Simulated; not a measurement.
Strain response of MgRh

Theory: DFT PBEsol, scalar-relativistic, plane waves, PAW. Settings: 420 eV cutoff, 16×16×16 k-mesh, Gaussian smearing of 0.10 eV, no spin polarisation.

Starting point, cell and atoms relaxed:

```yaml
crystal:
  lattice:
    - [3.08265, 0.00000, 0.00000]
    - [0.00000, 3.08265, 0.00000]
    - [0.00000, 0.00000, 3.08265]
  atoms:
    - { symbol: Mg, position: [0.00000, 0.00000, 0.00000] }
    - { symbol: Rh, position: [0.50000, 0.50000, 0.50000] }
```

Deformation: c alone is stretched, the rest of the cell is held and the atoms relax, all within the symmetry that the strain leaves. Energies are extrapolated to zero smearing. Stress is positive in compression, on the Cartesian axes of the cell above.

| strain (%) | ΔE (meV/atom) | a (Å) | b (Å) | c (Å) | σxx (GPa) | σyy (GPa) | σzz (GPa) |
| --- | --- | --- | --- | --- | --- | --- | --- |
| -4.5 | 19.2 | 3.083 | 3.083 | 2.944 | 5.05 | 5.05 | 9.97 |
| -3.0 | ? | 3.083 | 3.083 | 2.990 | ? | ? | ? |
| -1.5 | 1.9 | 3.083 | 3.083 | 3.036 | 1.59 | 1.59 | 2.92 |
| +0.0 | 0.0 | 3.083 | 3.083 | 3.083 | 0.02 | 0.02 | 0.02 |
| +1.5 | 1.8 | 3.083 | 3.083 | 3.129 | -1.44 | -1.44 | -2.53 |
| +3.0 | ? | 3.083 | 3.083 | 3.175 | ? | ? | ? |
| +4.5 | 14.9 | 3.083 | 3.083 | 3.221 | -4.06 | -4.06 | -6.80 |

Question: Fill in the row at -3.0 %.

Answer: ΔE 8.1 meV/atom; σxx 3.26 GPa; σyy 3.26 GPa; σzz 6.22 GPa.

Question: Fill in the row at +3.0 %.

Answer: ΔE 6.9 meV/atom; σxx -2.80 GPa; σyy -2.80 GPa; σzz -4.79 GPa.

Cost: 7 runs of about 1.2 core-minutes in all, on Arm Neoverse V1 (shared hosts).